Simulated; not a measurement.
Input and command of a calculation (plane waves; scalar-relativistic PAW potentials unless the input names others):

```yaml
crystal:
  lattice:
    - [3.2726560921, 0.0, 0.0]
    - [0.0, 3.2726560921, 0.0]
    - [0.0, 0.0, 2.8930835326]
  atoms:
    - { symbol: Al, position: [0.0, 0.0, 0.0] }
    - { symbol: Ni, position: [0.5, 0.5, 0.5] }
basis:
  ecutwfc: 420
kpoints:
  mp_grid: { grid: [20, 19, 21] }
hamiltonian:
  xc: pbe
scf:
  occupations: { method: gaussian, width: 0.15 }
  max_iter: 80
output:
  forces: true
  eigenvalues: true
  stress: true
```

```bash
dft run input.yaml --threads 1 --pin off --max-ram 2560MiB --backend cpu --events-out ev --progress --plain --runs-dir out
```

Abridged log:
```
Warning: crystal.symmetry: narrowed to the stabiliser of the k-point mesh — unitary ops 16 → 8; excluded 8 operations that carry a point of the 20×19×21 mesh (shift [0, 0, 0]) off the mesh (the run samples exactly the mesh kpoints.mp_grid names, as under crystal.symmetry.detect: false, and its converged state has the mesh's symmetry, not the crystal's; ε∞, the Born charges and the force constants of a linear response (`dielectric:` by the response, `phonons.method: dfpt`) are averaged over those of the crystal's operations that the state keeps within a tolerance, where `mesh_tensors`, `unavera ...
Basis set: ecut = 420 eV, 593 PW (Γ), exchange–correlation on 48×48×40 points (8 copies of the dense FFT grid, shifted against one another)
Bands: 15, of which v1, the nominal top of the filled ones, is band 11 counted from 1 (10 counted from 0)
Symmetry: 8 space group operations
k-points: 1210 of 7980
SCF iter   1: F=—  HF=-6377.897204 eV  |F-HF|=—  |Δ(HF+E_count)|=         —  Δρ=3.25e-3  dr2=1.51e-3  ethr=1.77e-3  ⟨swp⟩=4.2  Hψ=81177  notcnv=0
SCF iter   2: F=—  HF=-6377.897075 eV  |F-HF|=—  |Δ(HF+E_count)|=   1.29e-4  Δρ=1.72e-3  dr2=6.56e-4  ethr=7.19e-6  ⟨swp⟩=2.1  Hψ=35610  notcnv=0
SCF iter   3: F=—  HF=-6377.897018 eV  |F-HF|=—  |Δ(HF+E_count)|=   5.73e-5  Δρ=3.41e-4  dr2=2.92e-5  ethr=3.13e-6  ⟨swp⟩=1.0  Hψ=17920  notcnv=0
SCF iter   4: F=—  HF=-6377.897039 eV  |F-HF|=—  |Δ(HF+E_count)|=   2.10e-5  Δρ=6.28e-5  dr2=4.96e-7  ethr=1.39e-7  ⟨swp⟩=2.0  Hψ=23839  notcnv=0
SCF iter   5: F=-6377.897039 eV  HF=-6377.897039 eV  |F-HF|=8.48e-8  |Δ(HF+E_count)|=   4.35e-8  Δρ=2.46e-5  dr2=8.44e-8  ethr=2.36e-9  ⟨swp⟩=2.2  Hψ=29253  notcnv=0
SCF iter   6: F=-6377.897039 eV  HF=-6377.897039 eV  |F-HF|=3.43e-9  |Δ(HF+E_count)|=   1.01e-8  Δρ=5.48e-6  dr2=4.18e-9  ethr=4.02e-10  ⟨swp⟩=3.6  Hψ=68234  notcnv=0
SCF 1 converged in 6 iterations: F = -6377.897039 eV  dr2 = 4.18e-9
SCF converged after 6 iterations
Free energy (F): -6377.897039 eV
Harris-Foulkes:  -6377.897039 eV  (|F-HF|=3.43e-9)
Internal energy: -6377.883673 eV  (E = F + TS)
E sigma→0 (E₀):  -6377.890356 eV
Entropy (-TS):   -0.013366 eV (-6.683 meV/atom)
Fermi energy:    10.045364 eV
--- Forces (eV/Å), atoms counted from 1 ---
  atom   1  Al     0.00000000     0.00000000     0.00000000
  atom   2  Ni     0.00000000     0.00000000     0.00000000
--- Stress (GPa, compression-positive) ---
      -23.885667       0.000000       0.000000
        0.000000     -23.861888       0.000000
        0.000000       0.000000     -18.597013
  P = ⅓ Tr σ = -22.1149 GPa (-221.149 kbar)
```

One setting here is unusual or wrong in general: a mesh that breaks the symmetry (kpoints.mp_grid.grid: [20, 20, 20] → [20, 19, 21]). For this cell it did little harm to the result: the run converged in 6 SCF iterations (reference: 6) with an energy at zero smearing 0.08 meV/atom below the reference's, pressure -22.11 GPa, largest force 0.000 eV/Å, no gap on the mesh. The program drops the symmetry operations that the mesh breaks, which leaves more k-points to solve, 1210 here. A reference run from the same start on usual settings converged with pressure -22.12 GPa, largest force 0.000 eV/Å, no gap on the mesh.

It took 7.6 s on 1 thread of AMD EPYC 9R45 96-Core Processor (Zen 5), with other jobs on the host, peak memory 0.78 GiB.